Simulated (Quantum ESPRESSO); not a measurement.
GeSe:

```
Se Ge
1.0
    10.79000    0.00000    0.00000
     0.00000    3.82000    0.00000
     0.00000    0.00000    4.38000
Se Ge
4 4
Direct
  0.14800 0.25000 0.50300
  0.64800 0.25000 0.99700
  0.35200 0.75000 0.00300
  0.85200 0.75000 0.49700
  0.87900 0.25000 0.10600
  0.37900 0.25000 0.39400
  0.62100 0.75000 0.60600
  0.12100 0.75000 0.89400
```

* Program: Quantum ESPRESSO 7.5
* Task: relaxation of cell and atoms
* Functional: RPBE
* Dispersion: D4
* Potentials or basis: PseudoDojo 0.4.1 SR PBE standard
* Cutoff: 1170 eV
* Density cutoff: 4680 eV
* k mesh: 1 × 3 × 2
* Occupations: fermi-dirac, width 0.05 eV
* Spin: no spin polarisation

At the start: pressure 0.4 GPa; volume 22.57 Å³/atom.

**Question.** How do energy, volume and symmetry change on relaxing?

**Answer.** Over 16 steps the energy falls by 10.7 meV/atom and the volume is 22.95 Å³/atom (+1.7 %); space group Pnma (No. 62, to 0.05 Å).

The path:
| step | energy change (eV) | largest force (eV/Å) | pressure (GPa) | volume (Å³) |
| --- | --- | --- | --- | --- |
| 1 | 0.0000 | 0.1811 | 0.37 | 180.53 |
| 2 | -0.0043 | 0.1642 | 0.42 | 180.58 |
| 3 | -0.0324 | 0.1554 | 0.98 | 181.38 |
| 4 | -0.0364 | 0.1609 | 0.93 | 181.60 |
| 5 | -0.0756 | 0.1137 | -0.02 | 185.18 |
| 6 | -0.0785 | 0.0733 | -0.25 | 185.80 |
| 7 | -0.0792 | 0.0548 | -0.32 | 185.92 |
| 8 | -0.0797 | 0.0422 | -0.34 | 185.90 |
| 9 | -0.0806 | 0.0455 | -0.31 | 185.74 |
| 10 | -0.0814 | 0.0581 | -0.23 | 185.48 |
| 11 | -0.0820 | 0.0636 | -0.13 | 185.18 |
| 12 | -0.0827 | 0.0623 | -0.04 | 184.85 |
| 13 | -0.0837 | 0.0622 | 0.06 | 184.40 |
| 14 | -0.0848 | 0.0548 | 0.10 | 183.91 |
| 15 | -0.0855 | 0.0285 | 0.06 | 183.64 |
| 16 | -0.0857 | 0.0098 | 0.01 | 183.64 |

Final structure:
```
CELL_PARAMETERS angstrom
10.67260 0.00000 0.00000
0.00000 3.94857 0.00000
0.00000 0.00000 4.35761
ATOMIC_POSITIONS crystal
Se 0.14200 0.25000 0.52375
Se 0.64200 0.25000 0.97625
Se 0.35800 0.75000 0.02375
Se 0.85800 0.75000 0.47625
Ge 0.87289 0.25000 0.09298
Ge 0.37289 0.25000 0.40702
Ge 0.62711 0.75000 0.59298
Ge 0.12711 0.75000 0.90702
```

Caveat: the k mesh is coarse (spacing up to 0.72 Å⁻¹), so the values aren't converged; the potentials were made for another functional, which shifts forces and pressure.

Cost: the RPBE+D4 cell relaxation behind this (8 atoms in its input) took 19 min (wall time) on one thread of AMD EPYC 7B13 (Zen 3). The host was shared, so the time is rough.
